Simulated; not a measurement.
LaMg (Pm-3m): from strained cells to moduli

```
La Mg
1.0
     3.90909    0.00000    0.00000
     0.00000    3.90909    0.00000
     0.00000    0.00000    3.90909
La Mg
1 1
Direct
  0.50000 0.50000 0.50000
  0.00000 0.00000 0.00000
```

The conventional cell has a = 3.909 Å, b = 3.909 Å, c = 3.909 Å, α = 90.00°, β = 90.00°, γ = 90.00°. Around La (atom 1) lie 8 Mg at 3.39 Å. Around Mg (atom 2) lie 8 La at 3.39 Å.

Computed, not measured; unless marked otherwise by PBEsol, all-electron LAPW, scalar-relativistic. k mesh 10×10×10, Fermi-Dirac smearing of 0.080 eV, basis error target 1 meV/atom. The cell was relaxed by PAW under this functional, which moved its volume by -4 % from the database entry's.

The cell is cubic and carries a residual pressure of 0.03 GPa at this level. Each strain component that symmetry leaves independent is applied at ±0.003, the ions relax wherever a strain frees them, and the stress (tension positive, GPa) is read. Shears are engineering strains, γ = 2ε.

```tsv
strain	size	σxx	σyy	σzz	σyz	σxz	σxy
xx	-0.003	-0.1733	-0.1187	-0.1187	0.0000	0.0000	0.0000
xx	+0.003	0.1174	0.0635	0.0635	0.0000	0.0000	0.0000
yz	-0.003	-0.0273	-0.0273	-0.0273	-0.1182	0.0000	0.0000
yz	+0.003	-0.0273	-0.0273	-0.0273	0.1182	0.0000	0.0000
```

A central difference gives one constant, for example C11 ≈ (0.1174 − (-0.1733))/(0.006) = 48.5 GPa; the program then imposes the crystal's symmetry on the whole matrix.

(1) What are the independent elastic constants?

(2) Do they meet the Born conditions?

(3) What moduli does a random aggregate of grains have?

(4) With the density of 4.537 g/cm³, how fast does sound travel, and what Debye temperature follows?

(5) How far do the constants move if PAW replaces LAPW in the same cell?

(6) How do the constants change if the ions are clamped to the homogeneous strain?

(7) What happens at 30 GPa (cell relaxed there)?

Results:

(1) C11 = 48.5, C12 = 30.4, C44 = 39.4 GPa.

(2) C11 − C12 = 18.1, C11 + 2C12 = 109.2 and C44 = 39.4 GPa must all be positive, so the crystal is elastically stable; that says nothing yet of its phonons.

(3) B = (C11 + 2C12)/3 = 36.4 GPa. G_V = (C11 − C12 + 3C44)/5 = 27.3 and G_R = 5(C11 − C12)C44/(4C44 + 3(C11 − C12)) = 16.8, so G_H = 22.0 GPa. Then E = 9BG/(3B + G) = 55.0 GPa, ν = (3B − 2G)/(6B + 2G) = 0.248 and B/G = 1.65, on the brittle side of Pugh's 1.75 (a rule of thumb).

(4) 

```json
{"direction": "[100]", "slow (m/s)": "2947", "middle (m/s)": "2947", "fast (m/s)": "3268"}
{"direction": "[110]", "slow (m/s)": "1412", "middle (m/s)": "2947", "fast (m/s)": "4168"}
{"direction": "[111]", "slow (m/s)": "2055", "middle (m/s)": "2055", "fast (m/s)": "4428"}
```

The mean of v⁻³ over directions and branches gives v_m = 2341 m/s and θ_D = (ħ/k_B) v_m (6π²n)^(1/3) = 225 K, n being atoms per volume. Young's modulus spans 25 to 87 GPa over directions, and the universal anisotropy index is 3.11.

(5) 

```tsv
constant	LAPW (GPa)	PAW (GPa)	difference
C11	48.5	48.3	-0.2
C12	30.4	30.3	-0.1
C44	39.4	39.4	0.0
```

(6) None moves by more than 0.3 GPa: by symmetry a homogeneous strain puts no force on these sites.

(7) The volume falls to 0.6615 of its value, and C11 = 118.5, C12 = 119.1, C44 = 88.4 GPa (slopes of the stress), in this structure whether or not another phase takes over. The matrix has a negative eigenvalue there, so the lattice is mechanically unstable at that pressure.

Caveats: responses of metals move with mesh and smearing; the frozen-core PAW files of the compared runs were fitted under PBE, their cores solved anew for this functional.

Cost: 4 timed runs behind this (PBEsol elastic-constant; inputs of 2 atoms) took 34 to 95 s of wall time each, on one thread of Arm Neoverse V2. Launch command: `dft run input.yaml --threads 1 --pin off --max-ram 2560MiB --backend cpu --events-out ev --progress --plain --runs-dir out`. The hosts were shared, so the times are rough. The program was a development build.
